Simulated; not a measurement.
The following input was run with an electronic-structure code.

```yaml
crystal:
  lattice:
    - [6.3144062713, 0.0, 0.0]
    - [-3.1572031357, 5.4684362408, 0.0]
    - [0.0, 0.0, 22.0753666268]
  atoms:
    - { symbol: S, position: [0.6666666667, 0.3333333333, 0.3623948873] }
    - { symbol: S, position: [0.6666666667, 0.8333333333, 0.3623948873] }
    - { symbol: S, position: [0.1666666667, 0.3333333333, 0.3623948873] }
    - { symbol: S, position: [0.1666666667, 0.8333333333, 0.3623948873] }
    - { symbol: W, position: [0.3333333333, 0.1666666667, 0.4338336468] }
    - { symbol: W, position: [0.3333333333, 0.6666666667, 0.4338336468] }
    - { symbol: W, position: [0.8333333333, 0.1666666667, 0.4338336468] }
    - { symbol: W, position: [0.8333333333, 0.6666666667, 0.4338336468] }
    - { symbol: S, position: [0.6666666667, 0.3333333333, 0.5052716822] }
    - { symbol: S, position: [0.6666666667, 0.8333333333, 0.5052716822] }
    - { symbol: S, position: [0.1666666667, 0.3333333333, 0.5052716822] }
    - { symbol: S, position: [0.1666666667, 0.8333333333, 0.5052716822] }
    - { symbol: F, position: [0.9166666667, 0.0833333333, 0.6221485633] }
    - { symbol: H, position: [0.9166666667, 0.0833333333, 0.5800156277] }
basis:
  ecutwfc: 420
kpoints:
  mp_grid: { grid: [3, 3, 1] }
hamiltonian:
  xc: pbe
  dispersion: d3bj
scf:
  occupations: { method: gaussian, width: 0.05 }
output:
  forces: true
  eigenvalues: true
relax:
  adjacent_minimum: "off"
  f_tol: 0.04
  max_steps: 100
  constraints: [{ sites: [0, 1, 2, 3] }]
efield:
  axis: 3
  dipole_correction: true
  ramp_width: 0.04
```

Run as
```bash
dft run input.yaml --threads 2 --pin off --max-ram 6144MiB --backend cpu --events-out ev --progress --plain --runs-dir out
```

Level of theory: DFT PBE+D3(BJ), scalar-relativistic, plane waves, PAW.

From the run's log, abridged:

```
Pseudopotentials: kind: paw
Pseudopotential: S, paw, valence charge 6, recommended cutoff 420 eV (normal)
Pseudopotential: W, paw, valence charge 14, recommended cutoff 420 eV (normal)
Pseudopotential: F, paw, valence charge 7, recommended cutoff 420 eV (normal)
Pseudopotential: H, paw, valence charge 1, recommended cutoff 420 eV (normal)
Functional definition: PBE
Crystal: 14 atoms, lattice volume = 762.261 Å³
Basis set: ecut = 420 eV, 14917 PW (Γ), exchange–correlation on 90×90×300 points (8 copies of the dense FFT grid, shifted against one another)
Bands: 70, of which v1, the nominal top of the filled ones, is band 56 counted from 1 (55 counted from 0)
Symmetry: 2 space group operations
Space group: Cm (ITA 8), of the structure as read, at distance tolerance 9.1e-5 Å
k-points: 4 of 9 (time reversal used)
Initial density: superposition of atomic densities (neutral atoms: chi_scale 0, normalization atom), corrected by the library's trained network
Initial wavefunctions: pseudopotential atomic-orbital guess
Functional: x = pbe(κ = 0.804, μ = 0.21951497), c = pbe(β = 0.06672455)
SCF iter   1: F=—  HF=-49593.603339 eV  |F-HF|=—  |Δ(HF+E_count)|=         —  Δρ=3.19e-3  dr2=8.82e-2  ethr=1.77e-3  p=-0.270 e·Å  D=-6.41e-2 V/Å  ΔV_dip=1.42 eV  dr2_dipole=2.92e-5  V_vac-E_F(+/−)=6.42/5.00 eV  ⟨swp⟩=9.2  Hψ=1346  notcnv=0
efield: sawtooth ramp at fractional position 0.9723 (placed from the atoms, in the widest stretch of the axis that holds none; the zero of the levels goes with the place), width 0.0400; the density the first Hamiltonian is built on has a dipole p = -0.270 e·Å; the dipole correction subtracts the counter field D = -6.41e-2 V/Å, which shifts the + side's vacuum level by +1.42 eV against the − side's; the planar-averaged density in the ramp window peaks in size at 3.0e-5 e/Å³
SCF iter   2: F=—  HF=-49593.611490 eV  |F-HF|=—  |Δ(HF+E_count)|=   8.15e-3  Δρ=1.85e-3  dr2=2.91e-2  ethr=7.87e-5  p=-0.287 e·Å  D=-6.82e-2 V/Å  ΔV_dip=1.51 eV  dr2_dipole=5.11e-4  V_vac-E_F(+/−)=6.30/4.80 eV  ⟨swp⟩=3.5  Hψ=707  notcnv=0  defer=28
SCF iter   3: F=—  HF=-49593.612705 eV  |F-HF|=—  |Δ(HF+E_count)|=   1.22e-3  Δρ=1.09e-3  dr2=4.04e-3  ethr=2.60e-5  p=-0.300 e·Å  D=-7.12e-2 V/Å  ΔV_dip=1.57 eV  dr2_dipole=4.75e-6  V_vac-E_F(+/−)=6.38/4.81 eV  ⟨swp⟩=2.0  Hψ=360  notcnv=0  defer=28
SCF iter   4: F=—  HF=-49593.617992 eV  |F-HF|=—  |Δ(HF+E_count)|=   5.29e-3  Δρ=2.96e-4  dr2=1.62e-3  ethr=3.60e-6  p=-0.312 e·Å  D=-7.41e-2 V/Å  ΔV_dip=1.63 eV  dr2_dipole=3.00e-4  V_vac-E_F(+/−)=6.39/4.76 eV  ⟨swp⟩=2.0  Hψ=388  notcnv=0  defer=28
SCF iter   5: F=—  HF=-49593.618060 eV  |F-HF|=—  |Δ(HF+E_count)|=   6.79e-5  Δρ=9.06e-5  dr2=6.90e-5  ethr=1.44e-6  p=-0.319 e·Å  D=-7.58e-2 V/Å  ΔV_dip=1.67 eV  dr2_dipole=1.07e-6  V_vac-E_F(+/−)=6.40/4.73 eV  ⟨swp⟩=2.2  Hψ=353  notcnv=0  defer=28
SCF iter   6: F=-49593.618057 eV  HF=-49593.618064 eV  |F-HF|=7.39e-6  |Δ(HF+E_count)|=   4.76e-6  Δρ=3.87e-5  dr2=1.35e-5  ethr=3.57e-8  p=-0.320 e·Å  D=-7.60e-2 V/Å  ΔV_dip=1.68 eV  dr2_dipole=2.39e-6  V_vac-E_F(+/−)=6.40/4.72 eV  ⟨swp⟩=14.8  Hψ=1529  notcnv=0
SCF 1 converged in 6 iterations: F = -49593.618057 eV  dr2 = 1.35e-5
relax step   1: F+E_penalty+E_count = -49593.61805707 eV  Δ(F+E_penalty+E_count) = +0.000e0 eV  max|allowed force component| = 7.613e-1 eV/Å  Δτ_max = 0.0000 Å  (6 SCF iters, dr2 threshold 4.00e-5 eV, accepted)
Initial density: handed on by an earlier stage of this run
Initial wavefunctions: those handed on with the density
SCF iter   1: F=—  HF=-49593.690627 eV  |F-HF|=—  |Δ(HF+E_count)|=         —  Δρ=1.31e-2  dr2=2.80e-1  ethr=2.48e-4  p=-0.320 e·Å  D=-7.60e-2 V/Å  ΔV_dip=1.68 eV  dr2_dipole=6.75e-6  V_vac-E_F(+/−)=6.42/4.75 eV  ⟨swp⟩=1.5  Hψ=1097  notcnv=0  defer=16
efield: sawtooth ramp at fractional position 0.9723 (handed on by an earlier solve), width 0.0400; the density the first Hamiltonian is built on has a dipole p = -0.320 e·Å; the dipole correction subtracts the counter field D = -7.60e-2 V/Å, which shifts the + side's vacuum level by +1.68 eV against the − side's; the planar-averaged density in the ramp window peaks in size at 8.4e-7 e/Å³
SCF iter   2: F=—  HF=-49593.673723 eV  |F-HF|=—  |Δ(HF+E_count)|=   1.69e-2  Δρ=6.24e-3  dr2=5.33e-2  ethr=2.48e-4  p=-0.331 e·Å  D=-7.86e-2 V/Å  ΔV_dip=1.73 eV  dr2_dipole=2.65e-4  V_vac-E_F(+/−)=6.48/4.74 eV  ⟨swp⟩=2.2  Hψ=445  notcnv=0  defer=16
SCF iter   3: F=—  HF=-49593.688383 eV  |F-HF|=—  |Δ(HF+E_count)|=   1.47e-2  Δρ=1.83e-3  dr2=4.11e-2  ethr=4.76e-5  p=-0.350 e·Å  D=-8.32e-2 V/Å  ΔV_dip=1.84 eV  dr2_dipole=2.68e-3  V_vac-E_F(+/−)=6.56/4.72 eV  ⟨swp⟩=3.0  Hψ=521  notcnv=0  defer=16
SCF iter   4: F=—  HF=-49593.683983 eV  |F-HF|=—  |Δ(HF+E_count)|=   4.40e-3  Δρ=7.05e-4  dr2=3.99e-3  ethr=3.67e-5  p=-0.335 e·Å  D=-7.95e-2 V/Å  ΔV_dip=1.76 eV  dr2_dipole=2.70e-4  V_vac-E_F(+/−)=6.50/4.75 eV  ⟨swp⟩=2.0  Hψ=456  notcnv=0  defer=21
SCF iter   5: F=—  HF=-49593.683528 eV  |F-HF|=—  |Δ(HF+E_count)|=   4.55e-4  Δρ=2.59e-4  dr2=2.95e-4  ethr=3.56e-6  p=-0.339 e·Å  D=-8.05e-2 V/Å  ΔV_dip=1.78 eV  dr2_dipole=9.51e-6  V_vac-E_F(+/−)=6.51/4.74 eV  ⟨swp⟩=2.0  Hψ=412  notcnv=0  defer=21
SCF iter   6: F=—  HF=-49593.683575 eV  |F-HF|=—  |Δ(HF+E_count)|=   4.71e-5  Δρ=7.31e-5  dr2=7.96e-5  ethr=2.64e-7  p=-0.337 e·Å  D=-8.01e-2 V/Å  ΔV_dip=1.77 eV  dr2_dipole=1.43e-6  V_vac-E_F(+/−)=6.51/4.74 eV  ⟨swp⟩=2.8  Hψ=415  notcnv=0  defer=21
SCF iter   7: F=-49593.683574 eV  HF=-49593.683570 eV  |F-HF|=4.07e-6  |Δ(HF+E_count)|=   5.20e-6  Δρ=3.28e-5  dr2=4.88e-6  ethr=3.23e-8  p=-0.337 e·Å  D=-8.01e-2 V/Å  ΔV_dip=1.77 eV  dr2_dipole=2.55e-9  V_vac-E_F(+/−)=6.51/4.74 eV  ⟨swp⟩=13.5  Hψ=1462  notcnv=0
SCF 2 converged in 7 iterations: F = -49593.683574 eV  dr2 = 4.88e-6
relax step   2: F+E_penalty+E_count = -49593.68357417 eV  Δ(F+E_penalty+E_count) = -6.552e-2 eV  max|allowed force component| = 1.251e-1 eV/Å  Δτ_max = 0.1960 Å  (7 SCF iters, dr2 threshold 3.62e-5 eV, accepted)
SCF iter   1: F=—  HF=-49593.710630 eV  |F-HF|=—  |Δ(HF+E_count)|=         —  Δρ=1.32e-2  dr2=2.68e-1  ethr=2.47e-3  p=-0.337 e·Å  D=-8.01e-2 V/Å  ΔV_dip=1.77 eV  dr2_dipole=2.82e-5  V_vac-E_F(+/−)=6.49/4.72 eV  ⟨swp⟩=4.0  Hψ=714  notcnv=0  defer=2
efield: sawtooth ramp at fractional position 0.9723 (handed on by an earlier solve), width 0.0400; the density the first Hamiltonian is built on has a dipole p = -0.337 e·Å; the dipole correction subtracts the counter field D = -8.01e-2 V/Å, which shifts the + side's vacuum level by +1.77 eV against the − side's; the planar-averaged density in the ramp window peaks in size at 2.5e-6 e/Å³
SCF iter   2: F=—  HF=-49593.698750 eV  |F-HF|=—  |Δ(HF+E_count)|=   1.19e-2  Δρ=6.34e-3  dr2=5.21e-2  ethr=2.39e-4  p=-0.352 e·Å  D=-8.36e-2 V/Å  ΔV_dip=1.85 eV  dr2_dipole=1.40e-5  V_vac-E_F(+/−)=6.56/4.72 eV  ⟨swp⟩=2.8  Hψ=504  notcnv=0  defer=12
   ...
efield: sawtooth ramp at fractional position 0.9723 (handed on by an earlier solve), width 0.0400; the density the first Hamiltonian is built on has a dipole p = -0.126 e·Å; the dipole correction subtracts the counter field D = -3.00e-2 V/Å, which shifts the + side's vacuum level by +0.66 eV against the − side's; the planar-averaged density in the ramp window peaks in size at 1.5e-6 e/Å³
SCF iter   2: F=—  HF=-49593.749033 eV  |F-HF|=—  |Δ(HF+E_count)|=   7.54e-4  Δρ=1.43e-3  dr2=2.49e-3  ethr=1.05e-5  p=-0.122 e·Å  D=-2.90e-2 V/Å  ΔV_dip=0.64 eV  dr2_dipole=2.82e-6  V_vac-E_F(+/−)=5.36/4.72 eV  ⟨swp⟩=2.0  Hψ=420  notcnv=0  defer=19
SCF iter   3: F=—  HF=-49593.749614 eV  |F-HF|=—  |Δ(HF+E_count)|=   5.81e-4  Δρ=1.72e-4  dr2=1.55e-4  ethr=2.23e-6  p=-0.119 e·Å  D=-2.82e-2 V/Å  ΔV_dip=0.62 eV  dr2_dipole=1.31e-5  V_vac-E_F(+/−)=5.34/4.71 eV  ⟨swp⟩=2.0  Hψ=372  notcnv=0  defer=19
SCF iter   4: F=—  HF=-49593.749624 eV  |F-HF|=—  |Δ(HF+E_count)|=   9.44e-6  Δρ=7.31e-5  dr2=1.27e-4  ethr=1.38e-7  p=-0.116 e·Å  D=-2.76e-2 V/Å  ΔV_dip=0.61 eV  dr2_dipole=1.49e-5  V_vac-E_F(+/−)=5.33/4.72 eV  ⟨swp⟩=2.2  Hψ=413  notcnv=0  defer=19
SCF iter   5: F=—  HF=-49593.749615 eV  |F-HF|=—  |Δ(HF+E_count)|=   8.13e-6  Δρ=5.62e-5  dr2=1.88e-5  ethr=1.13e-7  p=-0.117 e·Å  D=-2.78e-2 V/Å  ΔV_dip=0.61 eV  dr2_dipole=1.01e-6  V_vac-E_F(+/−)=5.33/4.72 eV  ⟨swp⟩=2.0  Hψ=349  notcnv=0  defer=19
SCF iter   6: F=-49593.749611 eV  HF=-49593.749612 eV  |F-HF|=1.13e-6  |Δ(HF+E_count)|=   3.47e-6  Δρ=1.66e-5  dr2=2.03e-6  ethr=1.19e-8  p=-0.117 e·Å  D=-2.77e-2 V/Å  ΔV_dip=0.61 eV  dr2_dipole=9.91e-8  V_vac-E_F(+/−)=5.33/4.72 eV  ⟨swp⟩=13.0  Hψ=1246  notcnv=0
SCF 18 converged in 6 iterations: F = -49593.749611 eV  dr2 = 2.03e-6
relax step  18: F+E_penalty+E_count = -49593.74961089 eV  Δ(F+E_penalty+E_count) = -3.860e-4 eV  max|allowed force component| = 2.428e-2 eV/Å  Δτ_max = 0.0409 Å  (6 SCF iters, dr2 threshold 1.34e-5 eV, accepted)
SCF iter   1: F=—  HF=-49593.749727 eV  |F-HF|=—  |Δ(HF+E_count)|=         —  Δρ=1.66e-5  dr2=2.03e-6  ethr=1.81e-9  p=-0.117 e·Å  D=-2.77e-2 V/Å  ΔV_dip=0.61 eV  dr2_dipole=9.94e-8  V_vac-E_F(+/−)=5.33/4.72 eV  ⟨swp⟩=1.0  Hψ=680  notcnv=0
efield: sawtooth ramp at fractional position 0.9723 (handed on by an earlier solve), width 0.0400; the density the first Hamiltonian is built on has a dipole p = -0.117 e·Å; the dipole correction subtracts the counter field D = -2.77e-2 V/Å, which shifts the + side's vacuum level by +0.61 eV against the − side's; the planar-averaged density in the ramp window peaks in size at 1.5e-6 e/Å³
SCF iter   2: F=—  HF=-49593.749612 eV  |F-HF|=—  |Δ(HF+E_count)|=   1.15e-4  Δρ=6.97e-6  dr2=8.21e-7  ethr=1.81e-9  p=-0.117 e·Å  D=-2.77e-2 V/Å  ΔV_dip=0.61 eV  dr2_dipole=6.68e-8  V_vac-E_F(+/−)=5.33/4.72 eV  ⟨swp⟩=2.8  Hψ=416  notcnv=0
SCF iter   3: F=—  HF=-49593.749612 eV  |F-HF|=—  |Δ(HF+E_count)|=   2.86e-8  Δρ=3.98e-6  dr2=2.87e-7  ethr=7.33e-10  p=-0.117 e·Å  D=-2.77e-2 V/Å  ΔV_dip=0.61 eV  dr2_dipole=3.39e-8  V_vac-E_F(+/−)=5.33/4.72 eV  ⟨swp⟩=2.0  Hψ=376  notcnv=0
SCF iter   4: F=-49593.749612 eV  HF=-49593.749612 eV  |F-HF|=2.68e-9  |Δ(HF+E_count)|=   6.35e-8  Δρ=2.93e-6  dr2=8.54e-8  ethr=8.93e-11  p=-0.117 e·Å  D=-2.77e-2 V/Å  ΔV_dip=0.61 eV  dr2_dipole=1.06e-9  V_vac-E_F(+/−)=5.33/4.72 eV  ⟨swp⟩=4.0  Hψ=1156  notcnv=0
SCF 19 converged in 4 iterations: F = -49593.749612 eV  dr2 = 8.54e-8
relax step  19: F+E_penalty+E_count = -49593.74961204 eV  Δ(F+E_penalty+E_count) = -1.148e-6 eV  max|allowed force component| = 2.542e-2 eV/Å  Δτ_max = 0.0000 Å  (4 SCF iters, accepted)
SCF iter   1: F=—  HF=-49593.749592 eV  |F-HF|=—  |Δ(HF+E_count)|=         —  Δρ=3.92e-3  dr2=1.99e-2  ethr=1.68e-4  p=-0.117 e·Å  D=-2.77e-2 V/Å  ΔV_dip=0.61 eV  dr2_dipole=1.69e-5  V_vac-E_F(+/−)=5.33/4.72 eV  ⟨swp⟩=4.0  Hψ=679  notcnv=0  defer=21
efield: sawtooth ramp at fractional position 0.9723 (handed on by an earlier solve), width 0.0400; the density the first Hamiltonian is built on has a dipole p = -0.117 e·Å; the dipole correction subtracts the counter field D = -2.77e-2 V/Å, which shifts the + side's vacuum level by +0.61 eV against the − side's; the planar-averaged density in the ramp window peaks in size at 1.5e-6 e/Å³
SCF iter   2: F=—  HF=-49593.748988 eV  |F-HF|=—  |Δ(HF+E_count)|=   6.04e-4  Δρ=1.86e-3  dr2=4.10e-3  ethr=1.78e-5  p=-0.121 e·Å  D=-2.87e-2 V/Å  ΔV_dip=0.63 eV  dr2_dipole=9.90e-7  V_vac-E_F(+/−)=5.35/4.72 eV  ⟨swp⟩=2.0  Hψ=422  notcnv=0  defer=21
SCF iter   3: F=—  HF=-49593.750032 eV  |F-HF|=—  |Δ(HF+E_count)|=   1.04e-3  Δρ=2.15e-4  dr2=1.74e-4  ethr=3.66e-6  p=-0.122 e·Å  D=-2.90e-2 V/Å  ΔV_dip=0.64 eV  dr2_dipole=5.69e-6  V_vac-E_F(+/−)=5.36/4.72 eV  ⟨swp⟩=2.0  Hψ=372  notcnv=0  defer=21
SCF iter   4: F=—  HF=-49593.750067 eV  |F-HF|=—  |Δ(HF+E_count)|=   3.52e-5  Δρ=1.00e-4  dr2=1.39e-4  ethr=1.55e-7  p=-0.124 e·Å  D=-2.94e-2 V/Å  ΔV_dip=0.65 eV  dr2_dipole=1.17e-5  V_vac-E_F(+/−)=5.36/4.71 eV  ⟨swp⟩=3.0  Hψ=468  notcnv=0  defer=21
SCF iter   5: F=—  HF=-49593.750051 eV  |F-HF|=—  |Δ(HF+E_count)|=   1.57e-5  Δρ=7.20e-5  dr2=3.42e-5  ethr=1.24e-7  p=-0.123 e·Å  D=-2.92e-2 V/Å  ΔV_dip=0.64 eV  dr2_dipole=1.56e-6  V_vac-E_F(+/−)=5.36/4.72 eV  ⟨swp⟩=2.0  Hψ=357  notcnv=0  defer=21
SCF iter   6: F=—  HF=-49593.749703 eV  |F-HF|=—  |Δ(HF+E_count)|=   3.48e-4  Δρ=2.41e-5  dr2=4.56e-6  ethr=3.06e-8  p=-0.123 e·Å  D=-2.92e-2 V/Å  ΔV_dip=0.65 eV  dr2_dipole=2.25e-7  V_vac-E_F(+/−)=5.36/4.72 eV  ⟨swp⟩=2.0  Hψ=368  notcnv=0  defer=21
SCF iter   7: F=—  HF=-49593.749703 eV  |F-HF|=—  |Δ(HF+E_count)|=   3.61e-7  Δρ=5.10e-6  dr2=2.32e-7  ethr=4.07e-9  p=-0.123 e·Å  D=-2.93e-2 V/Å  ΔV_dip=0.65 eV  dr2_dipole=5.44e-9  V_vac-E_F(+/−)=5.36/4.72 eV  ⟨swp⟩=2.0  Hψ=412  notcnv=0  defer=21
SCF iter   8: F=-49593.749703 eV  HF=-49593.749703 eV  |F-HF|=5.71e-8  |Δ(HF+E_count)|=   1.46e-9  Δρ=1.51e-6  dr2=6.40e-8  ethr=8.93e-11  p=-0.123 e·Å  D=-2.93e-2 V/Å  ΔV_dip=0.65 eV  dr2_dipole=4.74e-9  V_vac-E_F(+/−)=5.36/4.72 eV  ⟨swp⟩=12.5  Hψ=1354  notcnv=0
SCF 20 converged in 8 iterations: F = -49593.749703 eV  dr2 = 6.40e-8
relax step  20: F+E_penalty+E_count = -49593.74970257 eV  Δ(F+E_penalty+E_count) = -9.053e-5 eV  max|allowed force component| = 7.963e-3 eV/Å  Δτ_max = 0.0510 Å  (8 SCF iters, accepted)
SCF converged after 8 iterations
Free energy (F): -49593.749703 eV
Harris-Foulkes:  -49593.749703 eV  (|F-HF|=5.71e-8)
Internal energy: -49593.749703 eV  (E = F + TS)
E sigma→0 (E₀):  -49593.749703 eV
Fermi energy:    -0.119362 eV
Dipole field:    D = -0.029234 V/Å  (p = -0.123150 e·Å, saw-weighted, corrected)
Work function:   Φ+ = 5.3621 eV   Φ− = 4.7168 eV
Levels:          The Fermi level and band energies are counted from a zero that moves with the ramp; work functions are not
--- Per-component energies (eV) ---
  E_band       = -2096.319364
  E_kinetic    = 2884.302423
  E_local      = -75650.776115  (includes V_loc(G=0)·N_el)
  E_nonlocal   = 304.192714
  E_hartree    = 36374.361608
  E_xc         = -1936.286908
  E_vxc        = -1772.387853  (∫ρ·V_xc dr)
  E_paw        = -39253.638069  (= ΣΔE_a)
  E_vpaw       = -607.180499  (= ΣTr[D̂ρ^β])
  E_aug_tail   = 0.000561  (compensation charges beyond the density's cutoff)
  E_efield     = 0.001800  (sawtooth field / dipole correction)
  E_vefield    = -3.174995  (∫n·V_field dr)
  E_ewald      = 27687.913541
  E_disp       = -3.821258  (pairwise vdW)
  E_smearing   =  0.000000  (= −TS)
--- Forces (eV/Å), atoms counted from 1 ---
  atom   1  S     -0.01217739     0.00703062     0.00941468
  atom   2  S      0.01177173    -0.00290408     0.00406760
  atom   3  S      0.00840087    -0.00874258     0.00406760
  atom   4  S     -0.00943167     0.00544538    -0.01837964
  atom   5  W      0.00276847     0.00000498    -0.00331640
  atom   6  W     -0.00142346     0.00082183     0.00336251
  atom   7  W     -0.00199684     0.00115288    -0.00144056
  atom   8  W      0.00137993    -0.00240005    -0.00331640
  atom   9  S     -0.00000500     0.00000288     0.00007109
  atom  10  S      0.00368739     0.00301174     0.00388099
  atom  11  S     -0.00076455    -0.00469924     0.00388099
  atom  12  S     -0.00258236     0.00149093     0.00231458
  atom  13  F     -0.00739475     0.00426936    -0.00796282
  atom  14  H      0.00776719    -0.00448439     0.00327299
--- Band table (eV) ---
  k-point 0: bands = ["-75.0110", "-74.9929", "-74.9925", "-74.9907", "-39.4872", "-39.4870", "-39.4858", "-39.3100", "-39.2435", "-39.2427", "-39.2422", "-39.2118", "-39.2111", "-39.2105", "-39.1260", "-39.1260", "-25.1410", "-15.9232", "-14.2916", "-13.7353", "-13.7272", "-13.7153", "-13.5118", "-13.5057", "-13.4940", "-8.5428", "-7.6401", "-7.6359", "-7.6340", "-7.5172", "-6.3166", "-6.3095", "-6.3060", "-5.5620", "-5.5461", "-5.5396", "-4.7954", "-4.7484", "-4.4832", "-4.4829", "-4.4814", "-3.8949", "-3.8942", "-3.2979", "-3.2895", "-3.2841", "-3.2274", "-2.6471", "-2.6466", "-2.2979", "-2.2920", "-2.2884", "-2.0429", "-2.0376", "-2.0226", "-1.2228", "1.8546", "1.8598", "1.8761", "1.8792 ...
  k-point 1: bands = ["-75.0063", "-74.9969", "-74.9928", "-74.9911", "-39.4422", "-39.4412", "-39.3985", "-39.2932", "-39.2611", "-39.2579", "-39.2568", "-39.2432", "-39.2422", "-39.2181", "-39.1900", "-39.1474", "-25.1410", "-15.4700", "-14.4035", "-14.1220", "-13.7562", "-13.7514", "-13.7267", "-13.4870", "-13.4820", "-8.5412", "-7.0901", "-7.0882", "-6.9977", "-6.9033", "-6.3784", "-6.3775", "-5.6579", "-5.6105", "-5.3788", "-5.3653", "-4.9059", "-4.8090", "-4.7636", "-4.6169", "-4.6006", "-4.2644", "-4.1376", "-3.8827", "-3.8795", "-3.4604", "-3.2633", "-3.1243", "-3.1132", "-3.0486", "-2.6269", "-2.5026", "-2.3279", "-1.6947", "-1.6902", "-1.5121", "1.2472", "1.4787", "1.5003", "1.5074 ...
  k-point 2: bands = ["-75.0000", "-74.9996", "-74.9980", "-74.9896", "-39.3956", "-39.3607", "-39.3380", "-39.3367", "-39.3363", "-39.2689", "-39.2679", "-39.2671", "-39.2344", "-39.1975", "-39.1973", "-39.1958", "-25.1410", "-14.7102", "-14.7007", "-14.6889", "-13.8434", "-13.8358", "-13.8226", "-13.3950", "-13.3282", "-8.5418", "-6.9174", "-6.4937", "-6.4530", "-6.4384", "-6.4335", "-5.7116", "-5.7074", "-5.6994", "-5.6208", "-5.1216", "-5.0805", "-5.0756", "-4.9957", "-4.7696", "-4.7595", "-4.5708", "-4.5412", "-4.5046", "-4.3744", "-3.5187", "-3.3352", "-3.3319", "-3.3288", "-2.4801", "-2.4716", "-2.4487", "-1.9676", "-1.9649", "-1.9592", "-1.0828", "0.8441", "0.8931", "0.9112", "0.9206 ...
  k-point 3: bands = ["-75.0063", "-74.9970", "-74.9925", "-74.9913", "-39.4422", "-39.4411", "-39.3986", "-39.2932", "-39.2604", "-39.2589", "-39.2573", "-39.2423", "-39.2423", "-39.2180", "-39.1901", "-39.1475", "-25.1410", "-15.4701", "-14.4038", "-14.1215", "-13.7602", "-13.7445", "-13.7305", "-13.4923", "-13.4757", "-8.5435", "-7.0953", "-7.0843", "-6.9960", "-6.9018", "-6.3818", "-6.3750", "-5.6568", "-5.6049", "-5.3904", "-5.3656", "-4.9055", "-4.7997", "-4.7841", "-4.6156", "-4.5827", "-4.2643", "-4.1375", "-3.8830", "-3.8756", "-3.4610", "-3.2631", "-3.1314", "-3.0981", "-3.0573", "-2.6274", "-2.5054", "-2.3289", "-1.7003", "-1.6854", "-1.5133", "1.2519", "1.4846", "1.5030", "1.5032 ...
--- Relaxed structure (20 steps of the walk, 17 accepted, 0 SCFs on fresh bases) ---
  F+E_penalty+E_count = -49593.74970257 eV   max|allowed force component| = 7.963e-3 eV/Å
  atoms:
    - { symbol: S, position: [0.66666666, 0.33333333, 0.3623948873] }
    - { symbol: S, position: [0.66666666, 0.83333333, 0.3623948873] }
    - { symbol: S, position: [0.16666666, 0.33333333, 0.3623948873] }
    - { symbol: S, position: [0.16666666, 0.83333333, 0.3623948873] }
    - { symbol: W, position: [0.33326600, 0.16640212, 0.43389858] }
    - { symbol: W, position: [0.33318321, 0.66681678, 0.43377384] }
    - { symbol: W, position: [0.83325255, 0.16674744, 0.43376917] }
    - { symbol: W, position: [0.83359787, 0.66673399, 0.43389858] }
    - { symbol: S, position: [0.66667910, 0.33332089, 0.50532540] }
    - { symbol: S, position: [0.66642543, 0.83332332, 0.50519367] }
    - { symbol: S, position: [0.16667667, 0.33357456, 0.50519367] }
    - { symbol: S, position: [0.16691781, 0.83308218, 0.50530451] }
    - { symbol: F, position: [1.01632966, -0.01632966, 0.63821248] }
    - { symbol: H, position: [0.93641272, 0.06358727, 0.62327845] }
```

The relaxation met its thresholds.

The run took 2.6 min on 2 threads of Intel(R) Xeon(R) Platinum 8488C (Sapphire Rapids), on a shared host, peak memory 1.1 GiB.

Spin–orbit coupling is left out, which can shift energies with elements as heavy as these.